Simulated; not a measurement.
Two inputs for TeH2O4

Cell: a computed structure from the Materials Project (it need not be an observed phase), atoms as given.

Space group P2_1/c (No. 14); a = 5.8950, b = 4.8531, c = 5.2249 Å, β = 116.15°.

```
site  Wyckoff  site symmetry       x       y       z
  Te       2a             -1  0.0000  0.5000  0.5000
   H       4e              1  0.6084  0.2597  0.1980
  O7       4e              1  0.6634  0.3650  0.3760
 O11       4e              1  0.1107  0.1867  0.3585
```

One atom of each set is listed.

Reference run. The numbers come from a DFT calculation (PBE, plane waves and PAW (field gradients read without the response of the frozen cores, which leaves them typically 4 to 6 % off), scalar-relativistic, 420 eV cutoff, Γ-centred 4×4×5 k-points, Fermi–Dirac smearing 0.02 eV).

**Question.** The input is changed as follows: `basis.ecutwfc`: not typed → 33.1 Ry. What happens to V_zz (10²¹ V/m²) and η?

**Answer.** 

| site | V_zz reference | η reference | V_zz changed | η changed |
| --- | --- | --- | --- | --- |
| Te | -9.62 | 0.26 | -9.62 | 0.26 |
| H | 3.61 | 0.11 | 3.60 | 0.11 |
| O7 | -14.19 | 0.80 | -14.21 | 0.80 |
| O11 | 15.44 | 0.54 | 15.46 | 0.54 |

No V_zz moves by more than 0.02. SCF iterations: 7 and 7.

On the reference run: At this cell the PBE pressure is 9 GPa, so with PBE the cell would grow if it were relaxed. The entry's cell may itself be off. The largest force is 0.6 eV/Å, so the atoms aren't at the calculated equilibrium and relaxing them would move these values. Without spin–orbit coupling the gradients at and beside Te can be off by some per cent, at some sites by more.

Run times: of two timed runs behind this (inputs of 14 atoms), the shorter took 14 s of wall time and the longer 16 s, on one thread of Intel Xeon Platinum 8488C (Sapphire Rapids). Launch command: `dft run input.yaml --threads 1 --pin off --max-ram 3072MiB --backend cpu --events-out ev --progress --plain --runs-dir out`. The hosts were shared, so the times are rough. The program was a development build.
